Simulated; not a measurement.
H4NBr (started from an entry of an open crystallographic database) with hydrogen sites as listed at its r2SCAN+rVV10 geometry, run in a PAW code at 4 levels of theory. Calculated for a static, non-magnetic cell.

The LDA input:
```yaml
crystal:
  lattice:
    - [3.985754791, 0.0, 0.0]
    - [0.0, 3.985754791, 0.0]
    - [0.0, 0.0, 3.985754791]
  atoms:
    - { symbol: H, position: [0.1495673043, 0.1495673043, 0.1495673043] }
    - { symbol: H, position: [0.1495673043, 0.8504326957, 0.8504326957] }
    - { symbol: H, position: [0.8504326957, 0.8504326957, 0.1495673043] }
    - { symbol: H, position: [0.8504326957, 0.1495673043, 0.8504326957] }
    - { symbol: Br, position: [0.5, 0.5, 0.5] }
    - { symbol: "N", position: [0.0, 0.0, 0.0] }
kpoints:
  mp_grid: { grid: [6, 6, 6] }
  band_path:
    path:
      - [0.0, 0.0, 0.0]
      - [0.0, 0.5, 0.0]
      - [0.5, 0.5, 0.0]
      - [0.5, 0.5, 0.5]
      - [0.0, 0.5, 0.5]
    npoints: 1
hamiltonian:
  xc: lda
scf:
  occupations: { method: fixed }
  n_extra_bands: 5
output:
  forces: true
  stress: true
  eigenvalues: true
```

Main results, then, where recorded, the levels near the gap in eV from the Fermi energy (columns number the bands from 0), one row a point of the path (Γ, X, M, R, M):
```
Crystal: 6 atoms, lattice volume = 63.319 Å³
Symmetry: 24 space group operations
Space group: P-43m (ITA 215)
```
```
Basis set: ecut = 420 eV, 1237 PW (Γ)
k-points: 20 of 216 (time reversal used)
SCF converged after 6 iterations
Free energy (F): -3133.607876 eV
Fermi energy:    0.952059 eV
--- Forces (eV/Å), atoms counted from 1 ---
  atom   1  H       0.36623      0.36623      0.36623
  atom   2  H       0.36623    -0.36623    -0.36623
  atom   3  H     -0.36623    -0.36623      0.36623
  atom   4  H     -0.36623      0.36623    -0.36623
  atom   5  Br      0.00000      0.00000      0.00000
  atom   6  N       0.00000      0.00000      0.00000
--- Stress (GPa, compression-positive) ---
        0.374735       0.000000       0.000000
        0.000000       0.374735       0.000000
        0.000000       0.000000       0.374735
  P = ⅓ Tr σ = 0.3747 GPa (3.747 kbar)
```
```tsv
band_3	band_4	band_5	band_6	band_7	band_8	band_9	band_10
-7.376	-7.376	-0.075	-0.075	-0.075	3.976	6.635	6.635
-7.284	-7.284	-1.951	-0.223	-0.223	6.828	8.057	8.774
-7.802	-7.181	-1.064	-1.064	0.000	5.433	6.346	7.935
-7.623	-7.623	-1.517	-1.517	-1.517	7.669	7.669	7.669
-7.802	-7.181	-1.064	-1.064	0.000	5.433	6.346	7.935
```

LDA gives an indirect gap of 3.98 eV, from M to Γ; the least direct gap is 4.05 eV at Γ.

r2SCAN. Against the first input these blocks differ (the band path and keys that only write files left aside):
```yaml
hamiltonian:
  xc: r2scan
```

```
Basis set: ecut = 500 eV, 1575 PW (Γ)
k-points: 20 of 216 (time reversal used)
SCF converged after 6 iterations
Free energy (F): -3244.910943 eV
Fermi energy:    0.838361 eV
--- Forces (eV/Å), atoms counted from 1 ---
  atom   1  H     -0.02136    -0.02136    -0.02136
  atom   2  H     -0.02136      0.02136      0.02136
  atom   3  H       0.02136      0.02136    -0.02136
  atom   4  H       0.02136    -0.02136      0.02136
  atom   5  Br      0.00000      0.00000      0.00000
  atom   6  N       0.00000      0.00000      0.00000
--- Stress (GPa, compression-positive) ---
        0.554124       0.000000       0.000000
        0.000000       0.554124       0.000000
        0.000000       0.000000       0.554124
  P = ⅓ Tr σ = 0.5541 GPa (5.541 kbar)
```
```tsv
band_3	band_4	band_5	band_6	band_7	band_8	band_9	band_10
-7.749	-7.749	-0.070	-0.070	-0.070	4.864	7.512	7.512
-7.662	-7.662	-1.900	-0.206	-0.206	7.854	8.864	9.643
-8.138	-7.561	-1.056	-1.056	0.000	6.187	7.273	8.723
-7.974	-7.974	-1.473	-1.473	-1.473	8.556	8.556	8.556
-8.138	-7.561	-1.056	-1.056	0.000	6.187	7.273	8.723
```

The r2SCAN gap is indirect, 4.86 eV (M to Γ), below the direct gap of 4.93 eV at Γ. The mean pressure at these positions is +0.55 GPa, compression counted positive.

PBE0. Against the first input these blocks differ (the band path and keys that only write files left aside):
```yaml
kpoints:
  mp_grid: { grid: [4, 4, 4] }
hamiltonian:
  xc: pbe0
```

```
Basis set: ecut = 420 eV, 1237 PW (Γ)
k-points: 10 of 64 (time reversal used)
Exchange kernel: α = 0.2500, full range, Wigner–Seitz truncation, v(0) = 8711.3209 eV·Å³, q-mesh 4×4×4
hybrid outer 1: dexx = +5.329e-3 eV, tail = 1.60e-5 eV
hybrid outer 2: dexx = +2.670e-7 eV, tail = 7.63e-9 eV, Δε = 1.25e-3 eV, ΔF = 4.35e-5 eV/Å
hybrid SCF converged: 2 outer / 10 inner (+2 warm-up)
Free energy (F): -3235.852476 eV
Fermi energy:    0.023732 eV
--- Forces (eV/Å), atoms counted from 1 ---
  atom   1  H     -0.05185    -0.05185    -0.05185
  atom   2  H     -0.05185      0.05185      0.05185
  atom   3  H       0.05185      0.05185    -0.05185
  atom   4  H       0.05185    -0.05185      0.05185
  atom   5  Br      0.00000      0.00000      0.00000
  atom   6  N       0.00000      0.00000      0.00000
--- Stress (GPa, compression-positive) ---
        0.857220       0.000000       0.000000
        0.000000       0.857220       0.000000
        0.000000       0.000000       0.857220
  P = ⅓ Tr σ = 0.8572 GPa (8.572 kbar)
```
```tsv
band_3	band_4	band_5	band_6	band_7	band_8	band_9	band_10
-8.248	-8.248	-0.081	-0.081	-0.081	6.205	8.832	8.832
-8.156	-8.156	-2.047	-0.223	-0.223	9.185	10.433	10.946
-8.659	-8.048	-1.156	-1.156	0.000	7.609	8.620	10.206
-8.480	-8.480	-1.593	-1.593	-1.593	9.985	9.985	9.985
-8.659	-8.048	-1.156	-1.156	0.000	7.609	8.620	10.206
```

PBE0 gives an indirect gap of 6.20 eV, from M to Γ; the least direct gap is 6.29 eV at Γ. The mean pressure at these positions is +0.9 GPa, compression counted positive. (The program warns that its thresholds are loose for a hybrid's stress.)

Question: Another run on the same cell gave
```
Basis set: ecut = 500 eV, 1575 PW (Γ)
k-points: 10 of 64 (time reversal used)
hybrid outer 1: dexx = +2.508e-3 eV, tail = 9.86e-6 eV
hybrid outer 2: dexx = +1.671e-7 eV, tail = 8.99e-9 eV, Δε = 4.73e-4 eV, ΔF = 4.85e-4 eV/Å
hybrid SCF converged: 2 outer / 11 inner (+2 warm-up)
Free energy (F): -3244.178191 eV
Fermi energy:    -0.219611 eV
--- Forces (eV/Å), atoms counted from 1 ---
  atom   1  H     -0.18412    -0.18412    -0.18412
  atom   2  H     -0.18412      0.18412      0.18412
  atom   3  H       0.18412      0.18412    -0.18412
  atom   4  H       0.18412    -0.18412      0.18412
  atom   5  Br      0.00000      0.00000      0.00000
  atom   6  N       0.00000      0.00000      0.00000
--- Stress (GPa, compression-positive) ---
       -0.443577       0.000000       0.000000
        0.000000      -0.443577       0.000000
        0.000000       0.000000      -0.443577
  P = ⅓ Tr σ = -0.4436 GPa (-4.436 kbar)
```
```tsv
band_3	band_4	band_5	band_6	band_7	band_8	band_9	band_10
-8.348	-8.348	-0.080	-0.080	-0.080	6.542	9.135	9.135
-8.254	-8.254	-2.062	-0.223	-0.223	9.596	10.794	11.334
-8.765	-8.145	-1.164	-1.164	0.000	7.902	9.026	10.617
-8.582	-8.582	-1.606	-1.606	-1.606	10.351	10.351	10.351
-8.765	-8.145	-1.164	-1.164	0.000	7.902	9.026	10.617
```
Which level of theory and mesh gave it?

Answer: It is r2SCAN0, judged by the exchange loop and the size of the gap (a near hybrid could fit too), on 4×4×4; the blocks that differ from the first input, but for the band path:
```yaml
kpoints:
  mp_grid: { grid: [4, 4, 4] }
hamiltonian:
  xc: r2scan0
```
With r2SCAN0 the valence top lies at M and the conduction bottom at Γ, 6.54 eV higher; the smallest vertical gap, at Γ, is 6.62 eV. The mean stress, -0.4 GPa, is small, and the program warns that its thresholds are loose for a hybrid's stress.

Small level splittings and stresses of the hybrids carry the error of their coarser meshes.

Totals of different functionals can't be compared.

The runs are scalar-relativistic, without spin-orbit coupling.

The meshes of the hybrids are coarse, so their gaps aren't converged to the digits shown.

Cost: 7 timed runs behind this (inputs of 6 atoms) took 0.89 to 12 s of wall time each (median 3.2 s), on 2 threads of AMD EPYC 7R13 (Zen 3), plus one NVIDIA H100 GPU for 2 of the runs. Among them: LDA single point, 0.89 s on 2 threads; PBE band structure, 1.5 s on 2 threads; r2SCAN single point, 2.1 s on 2 threads; r2SCAN+rVV10 relaxation, 10 s on 2 threads; PBE0 single point, 11 s on one NVIDIA H100 GPU, with 2 threads; r2SCAN0 single point, 12 s on one NVIDIA H100 GPU, with 2 threads. The times give a sense of scale, and aren't a controlled comparison. The hosts were shared, and the program was a development build.
